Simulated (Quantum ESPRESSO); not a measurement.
**BaZn2As2 under changes of volume**

One of the cells (22.983 Å³/atom); the others are scaled copies at fixed shape and fractional positions:

```xyz
5
Lattice="-2.0538 2.0538 6.8110 2.0538 -2.0538 6.8110 2.0538 2.0538 -6.8110" Properties=species:S:1:pos:R:3 pbc="T T T"
Ba    0.0000    0.0000    0.0000
As    0.0000    0.0000    4.9228
As    0.0000    0.0000    8.6991
Zn    2.0538    0.0000    3.4055
Zn    0.0000    2.0538    3.4055
```

The cell is a database's computed one.

```yaml
Program: Quantum ESPRESSO 7.5
Functional: PBEsol
Potentials_or_basis: GBRV 1.5 PBEsol
Cutoff: 762 eV
Density_cutoff: 6095 eV
k_mesh: 9 × 9 × 9
Occupations: fermi-dirac, width 0.05 eV
Spin: no spin polarisation
```

| volume (Å³/atom) | energy over the lowest point (meV/atom) | pressure (GPa) |
| --- | --- | --- |
| 21.604 | 8.50 | 2.9 |
| 22.064 | ? | ? |
| 22.523 | 0.00 | 0.0 |
| 22.983 | 1.54 | -1.2 |
| 23.443 | 6.40 | -2.3 |
| 23.902 | 14.23 | -3.3 |
| 24.362 | 24.71 | -4.1 |

Q: What does the run at 22.064 Å³/atom give?

A: Energy over the lowest point 2.18 meV/atom; pressure 1.4 GPa.

Worked out: A Birch-Murnaghan fit of order 3 (a polynomial in V^(-2/3)) to the other rows has its minimum at 22.55 Å³/atom with B0 = V·E''(V) = 63 GPa and B' = 4.5 at fixed shape and positions, which overstates the stiffness. It gives 2.17 meV/atom at 22.064 Å³/atom, against the run's 2.18, and -dE/dV = 1.5 GPa, against 1.4.

Energies are extrapolated to zero smearing.

Run times: 6 of the runs behind this (PBEsol single point; inputs of 5 atoms) took 7 to 7.8 min of wall time each (median 7.3 min), on 2 MPI ranks of Arm Neoverse V2. Launch command: `OMP_NUM_THREADS=1 mpirun -n 2 pw.x -nk 2 -in pw.in > pw.out`. The hosts were shared, so the times are rough.
